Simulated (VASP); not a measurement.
Input of a VASP 6.6.1 run:

File POSCAR:

```
MgSe
1.0
    4.2214672133      0.0000000000      0.0000000000
   -2.1107336067      3.6558978480      0.0000000000
    0.0000000000      0.0000000000      6.8167178300
Se Mg
2 2
Direct
    0.3333333333      0.6666666667      0.3766877600
    0.6666666667      0.3333333333      0.8766877600
    0.3333333333      0.6666666667      0.9983122400
    0.6666666667      0.3333333333      0.4983122400
```

INCAR.step1

```
  ALGO = Normal
  EDIFF = 1E-8
  ENCUT = 500
  GGA = CA
  ISMEAR = 0
  LASPH = T
  LCHARG = F
  LREAL = F
  LWAVE = T
  NELM = 60
  PREC = Accurate
  SIGMA = 0.01
```

File INCAR.step2:

```
  ALGO = Exact
  EDIFF = 1E-8
  ENCUT = 500
  GGA = CA
  ISMEAR = 0
  ISTART = 1
  LASPH = T
  LCHARG = F
  LOPTICS = T
  LREAL = F
  LWAVE = T
  NBANDS = 191
  NELM = 1
  PREC = Accurate
  SIGMA = 0.01
```

Contents of INCAR.step3:

```
  ALGO = EVGW
  EDIFF = 1E-8
  ENCUT = 500
  ENCUTGW = 120
  GGA = CA
  ISMEAR = 0
  ISTART = 1
  LASPH = T
  LCHARG = F
  LREAL = F
  LWAVE = F
  NBANDS = 191
  NBANDSGW = 16
  NELMGW = 4
  NOMEGA = 64
  PREC = Accurate
  PRECFOCK = Fast
  SIGMA = 0.01
```

KPOINTS

```
k-points
0
Gamma
  3 3 2
```

Potentials or basis: VASP PAW LDA potentials, release 64 (Se_GW, Mg_GW).

Command:

```console
$ cat potpaw_LDA.64/Se_GW/POTCAR potpaw_LDA.64/Mg_GW/POTCAR > POTCAR
$ cp INCAR.step1 INCAR
$ mpirun -np 1 vasp_std > vasp.out
$ cp INCAR.step2 INCAR
$ mpirun -np 1 vasp_std > vasp.out
$ cp INCAR.step3 INCAR
$ mpirun -np 1 vasp_std > vasp.out
```

Task: Predict the quasiparticle gap.

Result: 4.53 eV.

Task: Estimate the least direct quasiparticle gap.

Result: 4.53 eV.

Task: Estimate the band gap on the k mesh, mean-field level.

Result: 2.38 eV, direct.

Quasiparticle gap after each update of the energies (eV): 3.88, 4.35, 4.49, 4.53

Caveat: the k mesh is coarse (spacing up to 0.57 Å⁻¹), so the values aren't converged; bands, screening cutoff and mesh are small and nothing is extrapolated, so the quasiparticle values aren't converged.

Cost: the VASP run behind this (4 atoms in its input) needed 7.9 min of wall time on one MPI rank of Intel Xeon Platinum 8488C (Sapphire Rapids). The host was shared, so the time is rough.
